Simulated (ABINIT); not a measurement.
# HgTe (P1) in ABINIT: convergence with k mesh

Aim: find how far k mesh must go before the results for HgTe settle, at LDA. This setting moves, with any that are tied to it; all else stays.

Everything below comes from runs of ABINIT 10.8.3 (patched build). Logs are shortened: lines on timing, memory, paths and dates and some standing lists are left out, and cuts for length are marked. The log counts tension as positive stress, the text compression.

## Step 1: The cell of the first run

The typed cell holds 2 atoms: a = 4.581 Å, b = 4.581 Å, c = 4.581 Å, α = 96.66°, β = 96.66°, γ = 140.19°.

The cell comes from a database or a generator and needn't be the stable form of this composition.

The cell isn't the ideal one: atoms moved at random, drawn with an rms of 0.05 Å.

## Step 2: With k mesh 1 × 1 × 1

Input file run.abi:

```
# Pseudopotentials
pp_dirpath "./"
pseudos "Hg.LDA_PW-JTH.xml, Te.LDA_PW-JTH.xml"

# Structure
acell 4.5807373659 4.5807373659 4.5807373659 Angstrom
rprim
    -0.6648717787     0.6648717787     0.3404277249
     0.6648717787    -0.6648717787     0.3404277249
     0.6648717787     0.6648717787    -0.3404277249
ntypat 2
znucl 80 52
natom 2
typat 1 2
xcart
    -0.0000978410     5.8049724746     1.4989693247
     0.0009093462    -0.0210761120    -0.0183648179
chkprim 0
chksymtnons 0
tolsym 1.0e-6

# Plane-wave basis
ecut 19.0
pawecutdg 38.0

# k points
kptopt 1
ngkpt 1 1 1
nshiftk 1
shiftk 0.0 0.0 0.0

# Exchange and correlation
ixc 7

# Bands and occupations
nband 13
occopt 4
tsmear 0.00183747

# SCF cycle
nstep 100
tolvrs 1.0e-9

# Output
iomode 3
prtwf 0
prtden 0
prteig 0
prtebands 0
enunit 2
```

Potentials or basis: JTH PAW LDA v2.0.

Launch:

```console
$ abinit run.abi > log 2>&1
```

run.abo:

```text
.Version 10.8.3 of ABINIT
 Symmetries : space group P1 (#  1); Bravais aP (primitive triclinic)
================================================================================
 Values of the parameters that define the memory need of the present run
     intxc =       0    ionmov =       0      iscf =      17    lmnmax =      18
     lnmax =       6     mgfft =      36  mpssoang =       3    mqgrid =    3001
     natom =       2  nloc_mem =       2    nspden =       1   nspinor =       1
    nsppol =       1      nsym =       1    n1xccc =       1    ntypat =       2
    occopt =       4   xclevel =       1
       mpw =         767          nfft =       46656          nkpt =           1
 PAW method is used; the additional fine FFT grid is defined by:
   mgfftf=        50    nfftf =    125000
================================================================================
================================================================================

--------------------------------------------------------------------------------
------------- Echo of variables that govern the present computation ------------
--------------------------------------------------------------------------------
 -outvars: echo values of preprocessed input variables --------
            acell      8.6563390763E+00  8.6563390763E+00  8.6563390763E+00 Bohr
              amu      2.00590000E+02  1.27600000E+02
          chkprim           0
      chksymtnons           0
             ecut      1.90000000E+01 Hartree
           enunit           2
              ixc           7
         kptrlatt        1    0    0      0    1    0      0    0    1
          kptrlen      5.89371564E+00
            natom           2
            nband          13
            ngfft          36      36      36
          ngfftdg          50      50      50
             nkpt           1
            nstep         100
             nsym           1
           ntypat           2
           occopt           4
        pawecutdg      3.80000000E+01 Hartree
           prtden           0
        prtebands           0
           prteig           0
            prtwf           0
            rprim     -6.6487177870E-01  6.6487177870E-01  3.4042772490E-01
                       6.6487177870E-01 -6.6487177870E-01  3.4042772490E-01
                       6.6487177870E-01  6.6487177870E-01 -3.4042772490E-01
          spgroup           1
           tolsym      1.00000000E-06
           tolvrs      1.00000000E-09
           tsmear      1.83747000E-03 Hartree
            typat      1  2
           useylm           1
           xangst     -5.1775227457E-05  3.0718591414E+00  7.9322040594E-01
                       4.8120528553E-04 -1.1152998157E-02 -9.7182431085E-03
            xcart     -9.7841000000E-05  5.8049724746E+00  1.4989693247E+00
                       9.0934620000E-04 -2.1076112000E-02 -1.8364817900E-02
             xred      7.5864399948E-01  2.5432499986E-01  5.0430199963E-01
                      -4.9469999918E-03 -3.0369999947E-03 -1.7519999933E-03
            znucl       80.00000   52.00000

================================================================================

 chkinp: Checking input parameters for consistency.

[... 135 lines left out ...]
 cartesian coordinates (angstrom) at end:
    1     -0.00005177522746     3.07185914139353     0.79322040593577
    2      0.00048120528553    -0.01115299815727    -0.00971824310847

 cartesian forces (hartree/bohr) at end:
    1      0.00009898455894    -0.00690189409408     0.00013054266390
    2     -0.00009898455894     0.00690189409408    -0.00013054266390
 frms,max,avg= 3.9859328E-03 6.9018941E-03   3.487E-07 -1.703E-05 -1.820E-05 h/b

 cartesian forces (eV/Angstrom) at end:
    1      0.00508999067222    -0.35490966406100     0.00671277367638
    2     -0.00508999067222     0.35490966406100    -0.00671277367638
 frms,max,avg= 2.0496491E-01 3.5490966E-01   1.793E-05 -8.759E-04 -9.361E-04 e/A
 length scales=  8.656339076263  8.656339076263  8.656339076263 bohr
              =  4.580737365900  4.580737365900  4.580737365900 angstroms
 Fermi (or HOMO) energy (hartree) =  -0.11071   Average Vxc (hartree)=  -0.36272
 Eigenvalues (hartree) for nkpt=   1  k points:
 kpt#   1, nband= 13, wtk=  1.00000, kpt=  0.0000  0.0000  0.0000 (reduced coord)
  -0.58509   -0.33281   -0.31963   -0.31579   -0.29164   -0.29162   -0.21650   -0.19822
  -0.19770   -0.01661    0.07912    0.16867    0.16950
      occupation numbers for kpt#   1
   2.00000    2.00000    2.00000    2.00000    2.00000    2.00000    2.00000    2.00000
   2.00000    0.00000    0.00000    0.00000    0.00000
 Fermi (or HOMO) energy (eV) =  -3.01264   Average Vxc (eV)=  -9.86998
 Eigenvalues (   eV  ) for nkpt=   1  k points:
 kpt#   1, nband= 13, wtk=  1.00000, kpt=  0.0000  0.0000  0.0000 (reduced coord)
 -15.92103   -9.05610   -8.69752   -8.59316   -7.93596   -7.93537   -5.89129   -5.39388
  -5.37961   -0.45198    2.15284    4.58966    4.61236

--- !EnergyTerms
iteration_state     : {dtset: 1, }
comment             : Components of total free energy in Hartree
kinetic             :  1.22984889832110E+01
hartree             :  1.07933609309738E+01
xc                  : -7.31308856382351E+00
Ewald energy        : -4.21887583926768E+01
psp_core            :  6.94599824986151E+00
local_psp           : -3.06115272957028E+01
PAW spherical_terms : -8.28551586518737E-01
internal            : -5.09040776746755E+01
'-kT*entropy'       :  5.43966205476028E-16
total_energy        : -5.09040776746755E+01
total_energy_eV     : -1.38517051910101E+03
...

--- !EnergyTermsDC
iteration_state     : {dtset: 1, }
comment             : '"Double-counting" decomposition of free energy'
band_energy         : -5.49798742080509E+00
Ewald energy        : -4.21887583926768E+01
psp_core            :  6.94599824986151E+00
xc_dc               : -1.11179320009598E+01
PAW spherical_terms :  9.54578706015710E-01
internal            : -5.09041008585644E+01
'-kT*entropy'       :  5.43966205476028E-16
total_energy_dc     : -5.09041008585644E+01
total_energy_dc_eV  : -1.38517114996677E+03
...

--- !EnergyTermsWithPAWCore
iteration_state     : {dtset: 1, }
comment             : 'Components of total free energy, including PAW core contributions'
Total energy        : -2.64010854237010E+04
Total energy DC     : -2.64010854468848E+04
Total energy (eV)   : -7.18410132777466E+05
Total energy DC (eV): -7.18410133408331E+05
...

 Cartesian components of stress tensor (hartree/bohr^3)
  sigma(1 1)= -7.71220640E-04  sigma(3 2)=  5.00083848E-06
  sigma(2 2)= -7.69955609E-04  sigma(3 1)=  7.05481693E-08
  sigma(3 3)=  3.08407939E-03  sigma(2 1)= -2.39169170E-08

-Cartesian components of stress tensor (GPa)         [Pressure= -1.5131E+01 GPa]
- sigma(1 1)= -2.26900946E+01  sigma(3 2)=  1.47129748E-01
- sigma(2 2)= -2.26528761E+01  sigma(3 1)=  2.07559880E-03
- sigma(3 3)=  9.07367484E+01  sigma(2 1)= -7.03659991E-04

== END DATASET(S) ==============================================================
================================================================================

 -outvars: echo values of variables after computation  --------
            acell      8.6563390763E+00  8.6563390763E+00  8.6563390763E+00 Bohr
           etotal     -5.0904100859E+01
            fcart      9.8984558937E-05 -6.9018940941E-03  1.3054266390E-04
                      -9.8984558937E-05  6.9018940941E-03 -1.3054266390E-04
            rprim     -6.6487177870E-01  6.6487177870E-01  3.4042772490E-01
                       6.6487177870E-01 -6.6487177870E-01  3.4042772490E-01
                       6.6487177870E-01  6.6487177870E-01 -3.4042772490E-01
           strten     -7.7122063963E-04 -7.6995560873E-04  3.0840793933E-03
                       5.0008384837E-06  7.0548169254E-08 -2.3916916963E-08
           xangst     -5.1775227457E-05  3.0718591414E+00  7.9322040594E-01
                       4.8120528553E-04 -1.1152998157E-02 -9.7182431085E-03
             xred      7.5864399948E-01  2.5432499986E-01  5.0430199963E-01
                      -4.9469999918E-03 -3.0369999947E-03 -1.7519999933E-03
 Calculation completed.
```

Run time: 3.1 s. Hardware: 1 thread of Arm Neoverse V1, shared host; peak memory 0.09 GiB.

What came out:

* Free energy: -1385.1711 eV
* Pressure: -15.1 GPa
* Largest force: 0.355 eV/Å
* Band gap on the k mesh: 4.93 eV, direct
* Valence electrons inside the program's atomic spheres: Hg 9.98; Te 2.96

## Step 3: With k mesh 2 × 2 × 2

run.abi, as its differences from that of step 2:

```diff
@@ -27,3 +27,3 @@
 kptopt 1
-ngkpt 1 1 1
+ngkpt 2 2 2
 nshiftk 1
```

Potentials or basis: JTH PAW LDA v2.0.

Launch:

```console
$ abinit run.abi > log 2>&1
```

Wall time 9.1 s (1 thread of Arm Neoverse V1, shared host); peak memory 0.09 GiB.

The run converged. Its results:

- Free energy: -1382.5695 eV
- Pressure: -3.1 GPa
- Largest force: 0.220 eV/Å
- Band gap on the k mesh: none (metal or under the smearing width)
- Valence electrons inside the program's atomic spheres: Hg 9.94; Te 3.05

## Step 4: With k mesh 3 × 3 × 3

run.abi, as its differences from that of step 3:

```diff
@@ -27,3 +27,3 @@
 kptopt 1
-ngkpt 2 2 2
+ngkpt 3 3 3
 nshiftk 1
```

Launch:

```console
$ abinit run.abi > log 2>&1
```

It took 17 s on 1 thread of Arm Neoverse V1, shared host; peak memory 0.1 GiB.

The run converged. Its results:

```
Free energy                                           : -1383.3000 eV
Pressure                                              : -6.8 GPa
Largest force                                         : 0.034 eV/Å
Band gap on the k mesh                                : none (metal or under the smearing width)
Valence electrons inside the program's atomic spheres : Hg 9.90; Te 3.05
```

## Step 5: With k mesh 4 × 4 × 4

run.abi, as its differences from that of step 4:

```diff
@@ -27,3 +27,3 @@
 kptopt 1
-ngkpt 3 3 3
+ngkpt 4 4 4
 nshiftk 1
```

Launch:

```console
$ abinit run.abi > log 2>&1
```

Wall time 41 s (1 thread of Arm Neoverse V1, shared host); peak memory 0.11 GiB.

It converged, with:

```
Free energy                                           : -1382.7438 eV
Pressure                                              : -5.0 GPa
Largest force                                         : 0.011 eV/Å
Band gap on the k mesh                                : none (metal or under the smearing width)
Valence electrons inside the program's atomic spheres : Hg 9.90; Te 3.06
```

## Step 6: With k mesh 5 × 5 × 5

run.abi, as its differences from that of step 5:

```diff
@@ -27,3 +27,3 @@
 kptopt 1
-ngkpt 4 4 4
+ngkpt 5 5 5
 nshiftk 1
```

Potentials or basis: JTH PAW LDA v2.0.

Launch:

```console
$ abinit run.abi > log 2>&1
```

It took 77 s on 1 thread of Arm Neoverse V1, shared host; peak memory 0.13 GiB.

It converged, with:

```
Free energy                                           : -1382.5948 eV
Pressure                                              : -4.7 GPa
Largest force                                         : 0.049 eV/Å
Band gap on the k mesh                                : none (metal or under the smearing width)
Valence electrons inside the program's atomic spheres : Hg 9.91; Te 3.05
```

## Step 7: With k mesh 6 × 6 × 6

run.abi, as its differences from that of step 6:

```diff
@@ -27,3 +27,3 @@
 kptopt 1
-ngkpt 5 5 5
+ngkpt 6 6 6
 nshiftk 1
```

Launch:

```console
$ abinit run.abi > log 2>&1
```

Run time: 2.5 min. Hardware: 1 thread of Arm Neoverse V1, shared host; peak memory 0.17 GiB.

It converged, with:

* Free energy: -1382.6382 eV
* Pressure: -4.8 GPa
* Largest force: 0.057 eV/Å
* Band gap on the k mesh: none (metal or under the smearing width)
* Valence electrons inside the program's atomic spheres: Hg 9.92; Te 3.04

## Step 8: With k mesh 7 × 7 × 7

run.abi, as its differences from that of step 7:

```diff
@@ -27,3 +27,3 @@
 kptopt 1
-ngkpt 6 6 6
+ngkpt 7 7 7
 nshiftk 1
```

Launch:

```console
$ abinit run.abi > log 2>&1
```

Wall time 3.6 min (1 thread of Arm Neoverse V1, shared host); peak memory 0.22 GiB.

Results (log left out):

```yaml
Free_energy: -1382.7941 eV
Pressure: -5.0 GPa
Largest_force: 0.050 eV/Å
Band_gap_on_the_k_mesh: none (metal or under the smearing width)
Valence_electrons_inside_the_program's_atomic_spheres: Hg 9.92; Te 3.04
```

## Step 9: With k mesh 9 × 9 × 9

run.abi, as its differences from that of step 8:

```diff
@@ -27,3 +27,3 @@
 kptopt 1
-ngkpt 7 7 7
+ngkpt 9 9 9
 nshiftk 1
```

Potentials or basis: JTH PAW LDA v2.0.

Launch:

```console
$ abinit run.abi > log 2>&1
```

Wall time 7.2 min (1 thread of Arm Neoverse V1, shared host); peak memory 0.35 GiB.

It converged, with:

```
Free energy                                           : -1382.7803 eV
Pressure                                              : -5.1 GPa
Largest force                                         : 0.032 eV/Å
Band gap on the k mesh                                : none (metal or under the smearing width)
Valence electrons inside the program's atomic spheres : Hg 9.90; Te 3.05
```

## Step 10: With k mesh 10 × 10 × 10

run.abi, as its differences from that of step 9:

```diff
@@ -27,3 +27,3 @@
 kptopt 1
-ngkpt 9 9 9
+ngkpt 10 10 10
 nshiftk 1
```

Launch:

```console
$ abinit run.abi > log 2>&1
```

Run time: 10 min. Hardware: 1 thread of Arm Neoverse V1, shared host; peak memory 0.46 GiB.

The run converged. Its results:

```yaml
Free_energy: -1382.7387 eV
Pressure: -4.8 GPa
Largest_force: 0.032 eV/Å
Band_gap_on_the_k_mesh: none (metal or under the smearing width)
Valence_electrons_inside_the_program's_atomic_spheres: Hg 9.91; Te 3.05
```

## Step 11: Summary

```
      k mesh  energy less the tightest run (meV/atom)  pressure (GPa)  largest force (eV/Å)  gap on the mesh (eV)  SCF cycles  CPU time (s)  peak memory (GiB)
   1 × 1 × 1                                 -1216.24          -15.13                 0.355                 4.928          20             3               0.09
   2 × 2 × 2                                    84.59           -3.13                 0.220                 0.000          25           9.1               0.09
   3 × 3 × 3                                  -280.65           -6.81                 0.034                 0.000          18            17                0.1
   4 × 4 × 4                                    -2.58           -5.00                 0.011                 0.000          20            41               0.11
   5 × 5 × 5                                    71.96           -4.67                 0.049                 0.000          20            77               0.13
   6 × 6 × 6                                    50.25           -4.83                 0.057                 0.000          23           150               0.17
   7 × 7 × 7                                   -27.74           -5.02                 0.050                 0.000          21           220               0.22
   9 × 9 × 9                                   -20.84           -5.08                 0.032                 0.000          20           430               0.35
10 × 10 × 10                                     0.00           -4.82                 0.032                 0.000          21           620               0.46
```

Against the tightest run, the largest force stays within 0.005 eV/Å from 9 × 9 × 9 on; the gap on the mesh stays within 0.01 eV from 2 × 2 × 2 on. Not settled before the last step: the energy (to 1 meV/atom), the pressure (to 0.1 GPa). Meshes of other sizes hit other points, so gaps and Fermi surfaces needn't settle smoothly. The tightest run that finished is the yardstick and may itself not be fully converged.
